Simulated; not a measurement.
**Lattice vibrations of HgO at Γ at 2 GPa**

The calculation used DFT PBE, scalar-relativistic, plane waves, PAW. Plane waves to 420 eV; Γ-centred k mesh 9×9×4; fixed occupations. No spin polarisation. Phonons by linear response, acoustic sum rule imposed.

The cell, relaxed at 2 GPa:
```
Hg O
1.0
     3.67513    0.00000    0.00000
    -1.83757    3.18276    0.00000
     0.00000    0.00000    8.85018
Hg O
3 3
Direct
  0.22970 0.22970 0.50000
  0.00000 0.77030 0.16667
  0.77030 0.00000 0.83333
  0.55580 0.55580 0.00000
  0.00000 0.44420 0.66667
  0.44420 0.00000 0.33333
```

Spin–orbit coupling is left out, which matters for heavy elements.

Problem. Give the high-frequency dielectric tensor ε∞.

Solution.
```
5.22 0.00 0.00
0.00 5.22 0.00
0.00 0.00 6.70
```

Problem. Give the Born effective charges.

Solution.
| atom | Z*xx | Z*yy | Z*zz | mean |
| --- | --- | --- | --- | --- |
| Hg (atom 1) | 1.79 | 1.34 | 2.44 | 1.86 |
| O (atom 4) | -1.57 | -1.57 | -2.44 | -1.86 |

Problem. How large is the static dielectric tensor with the ions free to move, and what share of it is ionic?

Solution.
```
 9.4  0.0  0.0
 0.0  9.4  0.0
 0.0  0.0 11.7
```
The ions give 44 % of its trace.

This form isn't the usual stable structure of the compound at low pressure.

The PBE phonon run behind this took 6.1 min (wall time) on 2 threads (processor not recorded). The program was a development build.
